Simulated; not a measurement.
ScB₂ under pressure: fit and missing row

ScB₂, P6/mmm, a = 3.126 Å, c = 3.484 Å. The structure is a COD entry; whether it is the stable form wasn't checked. The program: PBEsol, PAW, 420 eV, Γ-centred 15×15×12 mesh on 3 atoms, Gaussian smearing 0.10 eV; no spin polarisation. Cell and atoms are relaxed at each pressure, and no other structure is tried, so the rows at high pressure may lie past a change of phase.

| V (Å³/atom) | P (GPa) |
| --- | --- |
| 8.451 | 40.00 |
| ? | 20.05 |
| 9.385 | 10.04 |
| 9.594 | 5.03 |
| 9.731 | 2.01 |
| 9.828 | 0.00 |
| 9.930 | -2.01 |

Problem. Take V0 = 9.828 Å³/atom, fit the third-order Birch–Murnaghan form to the other rows, and predict the missing volume.

Solution. With the Eulerian strain f = ½[(V0/V)^(2/3) − 1] and y = P/[3f(1 + 2f)^(5/2)], the form is the line y = B0 + 1.5 B0 (B0′ − 4) f. Rows (f, y): 0.05294, 195.8; 0.01561, 198.5; 0.00810, 198.8; 0.00332, 198.5; -0.00343, 198.7. Means f = 0.01531, y = 198.06; Σ(Δf)² = 0.001963, ΣΔfΔy = -0.1075; the slope is their ratio. y = 198.9 − 54.77 f GPa, so B0 = 198.9 GPa and B0′ = 4 + 2 × (-54.77)/(3 × 198.9) = 3.82. P = 20.05 GPa is met at f = 0.02937 (y = 197.29), so V = V0 (1 + 2f)^(−3/2) = 9.022 Å³/atom. The run gave 9.022 Å³/atom, the same to the digits shown.

The mesh isn't the same in all rows (15×15×12, 18×18×12).

Time and hardware: 7 of the runs behind this (inputs of 3 atoms) took 11 to 96 s of wall time each (median 15 s), on one thread of AMD EPYC 7571 (where recorded). Among them: PBEsol cell relaxation, 96 s. Some hosts were shared with other jobs. The program was a development build.
